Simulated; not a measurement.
Ti₃Zn₂O₈ — coordination and 47Ti quadrupole coupling

Cell: a Materials Project structure (computed, not necessarily an observed phase), taken as it stands.

Space group C2/m (No. 12); a = 10.4981, b = 5.9912, c = 5.0170 Å, β = 112.45°.

| site | Wyckoff | site symmetry | x | y | z |
| --- | --- | --- | --- | --- | --- |
| Ti1 | 2c | 2/m | 0.0000 | 0.0000 | 0.5000 |
| Ti2 | 4g | 2 | 0.5000 | 0.2330 | 0.0000 |
| Zn | 4i | m | 0.7150 | 0.0000 | 0.6519 |
| O6 | 4i | m | 0.3947 | 0.0000 | 0.0733 |
| O8 | 4i | m | 0.8923 | 0.0000 | 0.0785 |
| O10 | 8j | 1 | 0.6140 | 0.7270 | 0.4100 |

One atom of each set is listed; the run and its k-mesh use a cell of 13 atoms with edges of 6.04, 6.04, 5.02 Å.

The numbers come from a DFT calculation (PBE, plane waves and PAW, scalar-relativistic, 420 eV cutoff, Γ-centred 5×5×5 k-points, Fermi–Dirac smearing 0.02 eV).

Q(47Ti) = 302.0 mb.

Question: Order the Ti environments from the weakest to the strongest quadrupole coupling.
A. Ti2: 6 O at 1.90–2.08 Å
B. Ti1: 6 O at 1.97–1.98 Å

Answer: B (12.5 MHz, η = 0.94), A (19.3 MHz, η = 0.56).

Like point charges on the first shell alone (each adding as 1/d³) would put Ti1 above Ti2: the covalent part of each bond and the atoms beyond the first shell count as well.

Run time: the run behind this (13 atoms in its input) took 36 s on one thread of Arm Neoverse V1. Launch command: `dft run input.yaml --threads 1 --pin off --max-ram 2560MiB --backend cpu --events-out ev --progress --plain --runs-dir out`. The host was shared, so the time is rough. The program was a development build.
